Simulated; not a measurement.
The system is KCoF3.

```
Co K F
1.0
     4.07100    0.00000    0.00000
     0.00000    4.07100    0.00000
     0.00000    0.00000    4.07100
Co K F
1 1 3
Cartesian
  2.0355 2.0355 2.0355
  0.0000 0.0000 0.0000
  2.0355 2.0355 0.0000
  2.0355 0.0000 2.0355
  0.0000 2.0355 2.0355
```

Base run:

```yaml
Program: an electronic-structure code
Functional: PBE
Potentials_or_basis: built-in PAW
Cutoff: "420 eV (not typed: the program's choice for these potentials)"
k_mesh: 6 × 6 × 6
Occupations: fermi-dirac, width 0.05 eV
Spin: collinear spin, ferromagnetic start
Starting_moments: "[2.5, 0.0, 0.0, 0.0, 0.0] μB"
Fixed_moment: 2.5 μB
```

Its results: pressure 0.7 GPa; site moments Co +2.19; K -0.00; F +0.06 μB.

Task: After a change of settings the same cell gave: pressure -1.8 GPa; site moments Co +1.38; K -0.00; F +0.01 μB. Which change was it?
A. fixed moment from 2.5 μB to 1.5 μB; moments at the start from [2.5, 0.0, 0.0, 0.0, 0.0] to [1.5, 0.0, 0.0, 0.0, 0.0]
B. fixed moment from 2.5 μB to 4 μB; moments at the start from [2.5, 0.0, 0.0, 0.0, 0.0] to [4.0, 0.0, 0.0, 0.0, 0.0]
C. fixed moment from 2.5 μB to 3 μB; moments at the start from [2.5, 0.0, 0.0, 0.0, 0.0] to [3.0, 0.0, 0.0, 0.0, 0.0]
D. fixed moment from 2.5 μB to 0.5 μB; moments at the start from [2.5, 0.0, 0.0, 0.0, 0.0] to [0.5, 0.0, 0.0, 0.0, 0.0]

Result: A.

Caveats: the total moment is fixed, so each spin has its own Fermi level; a cell with one magnetic atom can't hold antiferromagnetic order, which such compounds often take; the thresholds are loose for stress.

Time and hardware: 7 timed runs behind this (PBE single point; inputs of 5 atoms) took 4.5 to 5.9 s of wall time each (median 5 s), on 2 threads of Intel Xeon Platinum 8259CL (Skylake/Cascade Lake). Launch command: `dft run input.yaml --threads 2 --pin off --max-ram 5632MiB --backend cpu --events-out ev --progress --plain --runs-dir out`. The hosts were shared, and the program was a development build.
